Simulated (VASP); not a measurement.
# InAs (F-43m) in VASP: further runs, part 2 of 2

VASP 6.6.1.

## (5) Single point, PBE, non-collinear spin, zero start, spin-orbit coupling

INCAR reads:

```
SYSTEM = InAs
PREC = Accurate
ENCUT = 520
EDIFF = 1E-6
ISMEAR = 0
SIGMA = 0.1
LREAL = .False.
LASPH = .True.
NELM = 150
ALGO = Normal
ISIF = 2
LWAVE = .False.
LCHARG = .False.
MAGMOM = 0 0 0 0 0 0
LORBIT = 11
LSORBIT = .True.
GGA_COMPAT = .False.
LORBMOM = .True.
GGA = PE
NBANDS = 30
```

KPOINTS reads:

```
Automatic mesh
0
Gamma
  12 12 12
  0 0 0
```

POSCAR reads:

```
InAs
1.0
    0.0000000000      3.0931634716      3.0931634716
    3.0931634716      0.0000000000      3.0931634716
    3.0931634716      3.0931634716      0.0000000000
In As
1 1
Direct
    0.0000000000      0.0000000000      0.0000000000
    0.2500000000      0.2500000000      0.2500000000
```

Potentials or basis: VASP PAW PBE potentials, release 64 (In_d, As).

Started as:

```console
> cat potpaw_PBE.64/In_d/POTCAR potpaw_PBE.64/As/POTCAR > POTCAR
> mpirun -np 1 vasp_ncl > vasp.out
```

OUTCAR:

```text
SYSTEM = InAs
   PREC = Accurate
   ENCUT = 520
   EDIFF = 1E-6
   ISMEAR = 0
   LREAL = .False.
   LASPH = .True.
   NELM = 150
   ISIF = 2
   LORBIT = 11
   LSORBIT = .True.
   GGA = PE

 ion  position               nearest neighbor table
   1  0.000  0.000  0.000-   2 2.68   2 2.68   2 2.68   2 2.68
   2  0.250  0.250  0.250-   1 2.68   1 2.68   1 2.68   1 2.68

  LATTYP: Found a face centered cubic cell.
 ALAT       =     6.1863269432

  Lattice vectors:

[... 1086 lines left out ...]
     0.0000000    -0.0000007     0.0000000    -0.0000007     0.0000000
    -0.0000009    -0.0000009    -0.0000007     0.0000000    -0.0000002
    -0.0000009    -0.0000002     0.0000000    -0.0000002     0.0000000
 l=   3
     0.0000000     0.0000000     0.0000000     0.0000000     0.0000000     0.0000000     0.0000000
     0.0000000     0.0000000     0.0000000     0.0000000     0.0000000     0.0000000     0.0000000
     0.0000000     0.0000000     0.0000000     0.0000000     0.0000000     0.0000000     0.0000000
     0.0000000     0.0000000     0.0000000     0.0000000     0.0000000     0.0000000     0.0000000
     0.0000000     0.0000000     0.0000000     0.0000000     0.0000000     0.0000000     0.0000000
     0.0000000     0.0000000     0.0000000     0.0000000     0.0000000     0.0000000     0.0000000
     0.0000000     0.0000000     0.0000000     0.0000000     0.0000000     0.0000000     0.0000000

 total charge

# of ion       s       p       d       tot
------------------------------------------
    1        0.850   0.671   9.880  11.401
    2        1.226   1.526   0.019   2.771
--------------------------------------------------
tot          2.076   2.197   9.899  14.172

 magnetization (x)

# of ion       s       p       d       tot
------------------------------------------
    1        0.000   0.000  -0.000  -0.000
    2       -0.000   0.000  -0.000   0.000
--------------------------------------------------
tot         -0.000   0.000  -0.000  -0.000

 magnetization (y)

# of ion       s       p       d       tot
------------------------------------------
    1        0.000   0.000  -0.000  -0.000
    2       -0.000   0.000  -0.000  -0.000
--------------------------------------------------
tot         -0.000   0.000  -0.000  -0.000

 magnetization (z)

# of ion       s       p       d       tot
------------------------------------------
    1        0.000   0.000  -0.000   0.000
    2        0.000   0.000  -0.000   0.000
--------------------------------------------------
tot          0.000   0.000  -0.000   0.000
```

OSZICAR:

```text
N       E                     dE             d eps       ncg     rms          rms(c)
DAV:   1     0.154910144550E+03    0.15491E+03   -0.78574E+03  6984   0.129E+03
DAV:   2     0.911562009123E+01   -0.14579E+03   -0.13925E+03  7008   0.352E+02
DAV:   3    -0.726986228448E+01   -0.16385E+02   -0.16118E+02  8482   0.125E+02
DAV:   4    -0.798680525852E+01   -0.71694E+00   -0.71507E+00  8308   0.268E+01
DAV:   5    -0.802221723021E+01   -0.35412E-01   -0.35407E-01 10562   0.566E+00    0.414E+00
DAV:   6    -0.778261155838E+01    0.23961E+00   -0.31366E-01  9978   0.104E+01    0.224E+00
DAV:   7    -0.776694081850E+01    0.15671E-01   -0.15876E-01 10610   0.298E+00    0.801E-01
DAV:   8    -0.776726435585E+01   -0.32354E-03   -0.11014E-02 10296   0.138E+00    0.525E-01
DAV:   9    -0.776809824187E+01   -0.83389E-03   -0.16873E-03  8984   0.293E-01    0.120E-01
DAV:  10    -0.776829534361E+01   -0.19710E-03   -0.61141E-04  9706   0.464E-01    0.698E-02
DAV:  11    -0.776840684576E+01   -0.11150E-03   -0.17249E-04  7706   0.152E-01    0.119E-02
DAV:  12    -0.776841584651E+01   -0.90007E-05   -0.26436E-05  8814   0.370E-02    0.105E-02
DAV:  13    -0.776841561597E+01    0.23054E-06   -0.12870E-06  8144   0.940E-03
   1 F= -.77684156E+01 E0= -.77683525E+01  d E =-.126183E-03  mag=     0.0000     0.0000     0.0000
```

It took 6.4 min on 1 thread of Intel Xeon Platinum 8488C (Sapphire Rapids), shared host; peak memory 0.58 GiB.

Results:

```
Free energy                                           : -7.7684 eV
Pressure                                              : 0.0 GPa
Net moment                                            : 0.00 μB per cell
Valence electrons inside the program's atomic spheres : In 11.40; As 2.77
```

Moments on the atoms (μB; x, y, z):
```
In  0.00 0.00 0.00
As  0.00 0.00 0.00
```

## (6) The runs side by side

| level | potentials or basis | spin | cell | k mesh | cutoff (eV) | gap on the mesh (eV) | pressure (GPa) |
| --- | --- | --- | --- | --- | --- | --- | --- |
| PBE | VASP PAW PBE potentials, release 64 (In_d, As) | off | a = 4.374, b = 4.374, c = 10.715 Å, angles 90.0, 90.0, 120.0°, 6 atoms, atomic positions A | 21 × 21 × 8 | 500 | none | 0.1 |
| LDA | VASP PAW LDA potentials, release 64 (In_d, As) | off | a = 4.374 Å, angles 60.0°, 2 atoms, atomic positions B | 12 × 12 × 12 | 520 | none | -3.8 |
| r2SCAN | VASP PAW PBE potentials, release 64 (In_d, As) | off | a = 4.374 Å, angles 60.0°, 2 atoms, atomic positions B | 12 × 12 × 12 | 520 | none | -2.0 |
| PBE | VASP PAW PBE potentials, release 64 (In_d, As) | non-collinear, zero start, SOC | a = 4.374 Å, angles 60.0°, 2 atoms, atomic positions B | 12 × 12 × 12 | 520 | - | 0.0 |

Alike in all rows: task single point; smearing gaussian 0.1 eV.

Caveats: semilocal functionals underestimate gaps, and a narrow one can read as zero (at least some runs); spin-orbit coupling is left out, which moves the levels of the heavy elements (at least some runs); the cell stands under tension (at least some runs); the PAW data sets were made with another functional, which shifts forces and pressure a little (at least some runs).

Absolute energies hang on the potentials; compare differences alone.

## (7) How close it comes

Step 2. Against the measured gap of InAs, 0.418 eV (direct; 4.2 K; a printed reference work, data compilation), the calculated 0.00 eV is off by -0.42 eV. Spin-orbit coupling on As, In is left out. The value is that of PBE on a finite k mesh, which can miss the band edges, without temperature or zero-point motion. Semilocal functionals fall short of measured gaps as a rule.
